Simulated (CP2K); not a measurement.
Set up this calculation in CP2K 2026.2, as the native input.

| Quantity | Value |
| --- | --- |
| Task | band structure |
| Functional | r2SCAN |
| Potentials or basis | POTENTIAL_UZH Pt GTH-SCAN-q18, Te GTH-SCAN-q6, Se GTH-SCAN-q6; TZVP-MOLOPT-SCAN-GTH basis |
| Density cutoff | 9184 eV |
| k mesh | 8 × 8 × 5 |
| Occupations | fermi-dirac, width 0.05 eV |
| Spin | no spin polarisation |
| SCF solver | diagonalisation with k points |
| Quickstep method | GPW |
| EPS_DEFAULT | 1.0E-9 |
| EPS_SCF | 1.0E-6 |
| MAX_SCF | 100 |
| SCF_GUESS | ATOMIC |
| k points reduced by the point group | yes |
| Mesh centred on Gamma | yes |
| CHOLESKY | OFF |
| EPS_EIGVAL | 1.0E-7 |
| MIXING METHOD | BROYDEN_MIXING |
| MIXING ALPHA | 0.4 |
| NBUFFER | 8 |
| NGRIDS | 4 |
| Basis sets | Pt TZVP-MOLOPT-SCAN-GTH-q18, Te TZVP-MOLOPT-SCAN-GTH-q6, Se TZVP-MOLOPT-SCAN-GTH-q6 |
| Potentials | Pt GTH-SCAN-q18 of POTENTIAL_UZH, Te GTH-SCAN-q6 of POTENTIAL_UZH, Se GTH-SCAN-q6 of POTENTIAL_UZH |
| ADDED_MOS | [15] |
| Points a segment of the path (NPOINTS) | 10 |
| Bands added on the path | 2 |
| REL_CUTOFF (Ry) | 60 Ry |
| MIXING BETA (1/bohr) | 1.5 1/bohr |
| CUTOFF of the grids | 675 Ry |

TePtSe:

```
Pt Te Se
1.0
     3.90767    0.00000    0.00000
    -1.95383    3.38414    0.00000
     0.00000    0.00000    5.34241
Pt Te Se
1 1 1
Direct
  0.33333 0.66667 0.99249
  0.00000 0.00000 0.25261
  0.66667 0.33333 0.75490
```

The cell comes from a database or a generator and needn't be the stable form of this composition.

The input as run:

teptse_bands.inp

```
&GLOBAL
  PROJECT teptse_bands
  RUN_TYPE ENERGY_FORCE
  PRINT_LEVEL LOW
&END GLOBAL
&FORCE_EVAL
  METHOD QS
  STRESS_TENSOR ANALYTICAL
  &DFT
    BASIS_SET_FILE_NAME BASIS_MOLOPT_UZH
    POTENTIAL_FILE_NAME POTENTIAL_UZH
    &MGRID
      CUTOFF 675
      REL_CUTOFF 60
      NGRIDS 4
    &END MGRID
    &QS
      METHOD GPW
      EPS_DEFAULT 1.0E-9
    &END QS
    &KPOINTS
      SCHEME MONKHORST-PACK 8 8 5
      GAMMA_CENTERED T
      SYMMETRY T
      SYMMETRY_BACKEND SPGLIB
    &END KPOINTS
    &SCF
      SCF_GUESS ATOMIC
      EPS_SCF 1.0E-6
      MAX_SCF 100
      ADDED_MOS 15
      CHOLESKY OFF
      EPS_EIGVAL 1.0E-7
      &DIAGONALIZATION ON
        ALGORITHM STANDARD
      &END DIAGONALIZATION
      &MIXING ON
        METHOD BROYDEN_MIXING
        ALPHA 0.4
        BETA 1.5
        NBUFFER 8
      &END MIXING
      &SMEAR ON
        METHOD FERMI_DIRAC
        ELECTRONIC_TEMPERATURE 580.23
      &END SMEAR
    &END SCF
    &XC
      &XC_FUNCTIONAL
        &MGGA_X_R2SCAN
        &END MGGA_X_R2SCAN
        &MGGA_C_R2SCAN
        &END MGGA_C_R2SCAN
      &END XC_FUNCTIONAL
    &END XC
    &PRINT
      &KPOINTS ON
      &END KPOINTS
      &MULLIKEN ON
      &END MULLIKEN
      &MO ON
        ENERGIES T
        OCCUPATION_NUMBERS T
        &EACH
          QS_SCF 0
        &END EACH
        ADD_LAST NUMERIC
      &END MO
      &BAND_STRUCTURE
        FILE_NAME bands.bs
        ADDED_MOS 2
        &KPOINT_SET
          UNITS B_VECTOR
          NPOINTS 10
          SPECIAL_POINT GAMMA 0.00000000 0.00000000 0.00000000
          SPECIAL_POINT M 0.50000000 0.00000000 0.00000000
          SPECIAL_POINT K 0.33333333 0.33333333 0.00000000
          SPECIAL_POINT GAMMA 0.00000000 0.00000000 0.00000000
          SPECIAL_POINT A 0.00000000 0.00000000 0.50000000
          SPECIAL_POINT L 0.50000000 0.00000000 0.50000000
          SPECIAL_POINT H 0.33333333 0.33333333 0.50000000
          SPECIAL_POINT A 0.00000000 0.00000000 0.50000000
        &END KPOINT_SET
        &KPOINT_SET
          UNITS B_VECTOR
          NPOINTS 10
          SPECIAL_POINT L 0.50000000 0.00000000 0.50000000
          SPECIAL_POINT M 0.50000000 0.00000000 0.00000000
        &END KPOINT_SET
        &KPOINT_SET
          UNITS B_VECTOR
          NPOINTS 10
          SPECIAL_POINT K 0.33333333 0.33333333 0.00000000
          SPECIAL_POINT H 0.33333333 0.33333333 0.50000000
        &END KPOINT_SET
      &END BAND_STRUCTURE
    &END PRINT
  &END DFT
  &SUBSYS
    &CELL
      ABC 3.9076674072 3.9076674072 5.3424144800
      ALPHA_BETA_GAMMA 90.0000000000 90.0000000000 119.9999999998
      PERIODIC XYZ
    &END CELL
    &COORD
      SCALED
      Pt  0.3333333333 0.6666666667 0.9924856600
      Te  0.0000000000 0.0000000000 0.2526146700
      Se  0.6666666667 0.3333333333 0.7548986700
    &END COORD
    &KIND Pt
      BASIS_SET TZVP-MOLOPT-SCAN-GTH-q18
      POTENTIAL GTH-SCAN-q18
    &END KIND
    &KIND Te
      BASIS_SET TZVP-MOLOPT-SCAN-GTH-q6
      POTENTIAL GTH-SCAN-q6
    &END KIND
    &KIND Se
      BASIS_SET TZVP-MOLOPT-SCAN-GTH-q6
      POTENTIAL GTH-SCAN-q6
    &END KIND
    &PRINT
      &ATOMIC_COORDINATES ON
      &END ATOMIC_COORDINATES
      &CELL ON
      &END CELL
      &SYMMETRY ON
      &END SYMMETRY
    &END PRINT
  &END SUBSYS
  &PRINT
    &FORCES ON
    &END FORCES
    &STRESS_TENSOR ON
    &END STRESS_TENSOR
  &END PRINT
&END FORCE_EVAL
```

Potentials or basis: POTENTIAL_UZH Pt GTH-SCAN-q18, Te GTH-SCAN-q6, Se GTH-SCAN-q6; TZVP-MOLOPT-SCAN-GTH basis.

The run is started by

```console
$ OMP_NUM_THREADS=1 cp2k.psmp -i teptse_bands.inp -o teptse_bands.out
```

It gave:

```
Pressure               : 1.5 GPa
Largest force          : 0.324 eV/Å
Band gap on the k mesh : none (metal or under the smearing width)
Mulliken charges       : Pt -0.43; Te +0.40; Se +0.03 e
```

Caveat: Mulliken charges move with the basis; spin-orbit coupling is left out, which moves the levels of the heavy elements; the basis of atomic orbitals isn't converged, which shifts pressures, moduli and gaps.

Run time: 64 s on 1 thread of AMD EPYC 9R45 96-Core Processor (Zen 5), on a shared host, peak memory 0.51 GiB.
